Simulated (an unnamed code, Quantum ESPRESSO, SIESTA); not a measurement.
**TiPd2: programs and potentials compared**

```
Pd Ti
1.0
    -1.63740    1.63740    4.38823
     1.63740   -1.63740    4.38823
     1.63740    1.63740   -4.38823
Pd Ti
2 1
Direct
  0.34314 0.34314 0.00000
  0.65687 0.65687 0.00000
  0.00000 0.00000 0.00000
```

The cell comes from a database or a generator and needn't be the stable form of this composition.

Alike in all runs: task band structure; functional PBEsol; k mesh 11 × 11 × 11; occupations fermi-dirac, width 0.05 eV; no spin polarisation; no spin-orbit coupling. Pressure is positive in compression and, in plane waves, holds the error of the finite cutoff, which the unnamed code's Pulay term estimates and takes out.

```
                                                                                      program and potentials  plane-wave cutoff (eV)                                                  notes  pressure (GPa)  largest force (eV/Å)
SIESTA, files PseudoDojo sr-pbesol-0.4.1-standard, DZP (energy shift 0.003 Ry; two zetas on semicore shells)                       -  atomic basis; 16 valence electrons an atom on average           -7.99                 0.064
                                                                           Quantum ESPRESSO, GBRV 1.5 PBEsol                     612             14.67 valence electrons an atom on average           -8.36                 0.083
                                                                  unnamed, PAW datasets made for the crystal                     280                 8 valence electrons an atom on average           -8.34                 0.078
                                                             unnamed, all-electron LAPW, scalar-relativistic                       -                                                      -           -8.34                 0.078
```

Force on atom 1 (Pd), eV/Å:

```json
{"program and potentials": "SIESTA, files PseudoDojo sr-pbesol-0.4.1-standard, DZP (energy shift 0.003 Ry; two zetas on semicore shells)", "x": "0.000", "y": "0.000", "z": "-0.064"}
{"program and potentials": "Quantum ESPRESSO, GBRV 1.5 PBEsol", "x": "0.000", "y": "0.000", "z": "0.083"}
{"program and potentials": "unnamed code, PAW datasets made for the crystal", "x": "0.000", "y": "0.000", "z": "0.078"}
{"program and potentials": "unnamed code, all-electron LAPW, scalar-relativistic", "x": "0.000", "y": "0.000", "z": "0.078"}
```

The pressure spans -8.36 (Quantum ESPRESSO, GBRV 1.5 PBEsol) to -7.99 GPa (SIESTA, files PseudoDojo sr-pbesol-0.4.1-standard, DZP (energy shift 0.003 Ry; two zetas on semicore shells)), with all-electron results at -8.34. Rows in atomic bases carry the error of their basis and grid, which can be large.

The functional is the same throughout but for its coding, so the spread measures potentials, basis and numerics; runs on potential files found faulty are left out.

Wall times with 3 atoms in the input: PBEsol band structure in the unnamed code (2 runs), 1.8 to 2.2 min each on 2 threads of Intel Xeon at 2.5 GHz (Skylake/Cascade Lake). Each time covers all that its run computed. The hosts were shared, and the unnamed code was a development build. Quantum ESPRESSO was version 7.5.
